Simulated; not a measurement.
**YAs: what changed settings do**

All trials start from this input:

```yaml
crystal:
  lattice:
    - [0.0, 2.893, 2.893]
    - [2.893, 0.0, 2.893]
    - [2.893, 2.893, 0.0]
  atoms:
    - { symbol: "Y", position: [0.0, 0.0, 0.0] }
    - { symbol: As, position: [0.5, 0.5, 0.5] }
basis:
  ecutwfc: 420
kpoints:
  mp_grid: { grid: [4, 4, 4] }
hamiltonian:
  xc: pbe
scf:
  occupations: { method: gaussian, width: 0.1 }
output:
  forces: true
  stress: true
  eigenvalues: true
```

Command:

```bash
dft run input.yaml --threads 1 --pin off --max-ram 1331MiB --backend cpu --events-out ev --progress --plain --runs-dir out
```

The run converges in 6 SCF iterations on 8 irreducible k-points: pressure 1.74 GPa, no gap.

Settings here are deliberately varied, not converged. Each trial's input is given as a difference from the reference's; energies are extrapolated to zero smearing where there is one, and pressure is positive in compression.

**Question.** Trial 1 (volume scaled):

```diff
 crystal:
   lattice:
-    - [0.0, 2.893, 2.893]
-    - [2.893, 0.0, 2.893]
-    - [2.893, 2.893, 0.0]
+    - [0.0, 2.5869246608, 2.5869246608]
+    - [2.5869246608, 0.0, 2.5869246608]
+    - [2.5869246608, 2.5869246608, 0.0]
 basis:
-  ecutwfc: 420
+  ecutwfc: 670
 scf:
-  occupations: { method: gaussian, width: 0.1 }
+  occupations: { method: gaussian, width: 0.0075 }
+  algorithm: direct_min
+  max_iter: 88
```

What happens?

**Answer.** The run converges in 4 SCF iterations on 8 irreducible k-points: energy 961 meV per atom above the reference, pressure 52.24 GPa, no gap.

**Question.** Trial 2:

```diff
 basis:
-  ecutwfc: 420
+  ecutwfc: 180
 kpoints:
-  mp_grid: { grid: [4, 4, 4] }
+  mp_grid: { grid: [2, 2, 2], shift: [0.25, 0.25, 0.25] }
 hamiltonian:
-  xc: pbe
+  xc: lda
 scf:
+  n_extra_bands: 8
+  algorithm: direct_min
+  max_iter: 89
+relax:
+  adjacent_minimum: "off"
+  f_tol: 0.08
+  max_steps: 30
+  cell: { fix: [shape] }
```

What happens?

**Answer.** It warns that the cutoff lies under the recommended one, 420 eV for these potentials; that the mesh lowers the symmetry. The run stops unconverged after 115 SCF iterations:

```text
Error: variable-cell relaxation did not converge after 31 `relax_step` rows, as none of its last 14 fresh-basis SCF(s) at a relaxed cell met both thresholds with a finite energy. The last misses `relax.cell.stress_tol`: largest allowed force component 1.26e-29 eV/Å (`relax.f_tol` 8.00e-2 eV/Å) …
```

Next try, with these keys changed back:

```diff
-relax:
-  adjacent_minimum: "off"
-  f_tol: 0.08
-  max_steps: 30
-  cell: { fix: [shape] }
```

The run converges in 5 SCF iterations on 4 irreducible k-points: pressure -2.44 GPa (unreliable at so low a cutoff), gap on the sampled k-points 0.68 eV (the reference is a metal, so it comes from the sampling or the changed settings). It warns that the cutoff lies under the recommended one, 420 eV for these potentials; that the mesh lowers the symmetry.

**Question.** Trial 3:

```diff
 basis:
+  ecutrho_ratio: 10
+  precision: f64
 kpoints:
-  mp_grid: { grid: [4, 4, 4] }
+  mp_grid: { grid: [2, 5, 2] }
 hamiltonian:
+  dispersion: d4
```

What happens?

**Answer.** The run converges in 6 SCF iterations on 9 irreducible k-points: pressure -0.40 GPa, no gap. It warns that the mesh lowers the symmetry.

**Question.** Trial 4:

```diff
 crystal:
+  symmetry: { time_reversal: false }
 basis:
-  ecutwfc: 420
+  ecutwfc: 180
```

How does this run end?

**Answer.** The program refuses the input:

```text
Error: inconsistent input (crystal.symmetry.time_reversal, crystal.symmetry.detect): time_reversal: false is refused where crystal.symmetry.detect is not typed false — with detection left on, false cannot take time reversal from the run: detection, or the section that takes its place, decides whether it is kept …
```

Next try, with these keys changed back:

```diff
 crystal:
-  symmetry: { time_reversal: false }
```

The run converges in 7 SCF iterations on 8 irreducible k-points: energy 5.21 eV per atom above the reference, pressure -0.91 GPa (unreliable at so low a cutoff), no gap. It warns that the cutoff lies under the recommended one, 420 eV for these potentials.

**Question.** Trial 5:

```diff
-basis:
-  ecutwfc: 420
+basis: {}
 kpoints:
-  mp_grid: { grid: [4, 4, 4] }
+  mp_grid: { kspacing: 0.95 }
 hamiltonian:
-  xc: pbe
+  xc: blyp
 scf:
+  n_extra_bands: 3
+  mixing: { beta: 0.27, globalisation: backtrack }
+  self_checks: high
+  max_iter: 71
```

How does this run end?

**Answer.** The run converges in 8 SCF iterations on 3 irreducible k-points: pressure 4.73 GPa, no gap.

Run times: 7 of the runs behind this (inputs of 2 atoms; 1 unconverged or failed) lasted 1.2 to 34 s of wall time each (median 2.2 s), on one thread (processor not recorded). Of these: LDA single point, 1.9 s; PBE single point (3 runs), 1.2 to 3.7 s each; BLYP single point, 2.2 s; PBE+D4 single point, 2.9 s. Each time covers all that its run computed. The program was a development build.
